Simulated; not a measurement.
Elastic constants of Cd (P6_3/mmc), step by step

```
Cd
1.0
     2.98841    0.00000    0.00000
    -1.49420    2.58804    0.00000
     0.00000    0.00000    5.63073
Cd
2
Cartesian
  0.0000 1.7254 1.4077
  1.4942 0.8627 4.2230
```

Computed, not measured; unless marked otherwise by r²SCAN, all-electron LAPW, scalar-relativistic. k mesh 16×16×8, strains of ±0.005, Fermi-Dirac smearing of 0.100 eV, basis error target 0.5 meV/atom. The cell was relaxed by PAW under this functional.

The cell is hexagonal and carries a residual pressure of 0.02 GPa at this level. Each strain component that symmetry leaves independent is applied at ±0.005, the ions relax wherever a strain frees them, and the stress (tension positive, GPa) is read. Shears are engineering strains, γ = 2ε.

```tsv
strain	size	σxx	σyy	σzz	σyz	σxz	σxy
xx	-0.005	-0.6685	-0.2305	-0.1809	0.0000	0.0000	0.0000
xx	+0.005	0.5713	0.1566	0.1610	0.0000	0.0000	0.0000
zz	-0.005	-0.2015	-0.2015	-0.2687	0.0000	0.0000	0.0000
zz	+0.005	0.1401	0.1401	0.2348	0.0000	0.0000	0.0000
yz	-0.005	-0.0297	-0.0330	-0.0064	-0.1144	0.0000	0.0000
yz	+0.005	-0.0297	-0.0330	-0.0064	0.1144	0.0000	0.0000
```

A central difference gives one constant, for example C11 ≈ (0.5713 − (-0.6685))/(0.01) = 124.0 GPa; the program then imposes the crystal's symmetry on the whole matrix.

Question: What are the independent elastic constants?

Answer: C11 = 124.0, C12 = 38.7, C13 = 34.2, C33 = 50.3, C44 = 22.9 GPa.

Question: Is the crystal stable against homogeneous strain?

Answer: The least eigenvalue of the 6×6 matrix is 22.9 GPa, so yes.

Question: What moduli does a random aggregate of grains have?

Answer: Voigt and Reuss bounds: B from 46.2 to 56.9 and G from 25.9 to 30.4 GPa; their means are B = 51.6 and G = 28.2 GPa. Then E = 9BG/(3B + G) = 71.5 GPa, ν = (3B − 2G)/(6B + 2G) = 0.269 and B/G = 1.83, on the ductile side of Pugh's 1.75 (a rule of thumb).

Question: With the density of 8.573 g/cm³, how fast does sound travel, and what Debye temperature follows?

Answer: 

| direction | slow (m/s) | middle (m/s) | fast (m/s) |
| --- | --- | --- | --- |
| x | 1634 | 2230 | 3803 |
| y | 1634 | 2230 | 3803 |
| z | 1634 | 1634 | 2423 |

The mean of v⁻³ over directions and branches gives v_m = 1964 m/s and θ_D = (ħ/k_B) v_m (6π²n)^(1/3) = 209 K, n being atoms per volume. Young's modulus spans 36 to 98 GPa over directions, and the universal anisotropy index is 1.09.

Question: How far do the constants move if PAW replaces LAPW in the same cell?

Answer: 

```csv
constant,LAPW (GPa),PAW (GPa),difference
C11,124.0,123.4,-0.6
C12,38.7,38.7,0.0
C13,34.2,34.2,0.0
C33,50.3,50.2,-0.1
C44,22.9,22.8,-0.1
```

Known limits: responses of metals move with mesh and smearing; elastic stability says nothing of phonons or of other phases; the frozen-core PAW files of the compared runs were fitted under PBE, their cores solved anew for this functional.

Cost: of two timed runs behind this (r2SCAN elastic-constant; inputs of 2 atoms), the shorter took 11 min of wall time and the longer 23 min, on one thread of Arm Neoverse V1. Launch command: `dft run input.yaml --threads 1 --pin off --max-ram 2560MiB --backend cpu --events-out ev --progress --plain --runs-dir out`. The hosts were shared, so the times are rough. The program was a development build.
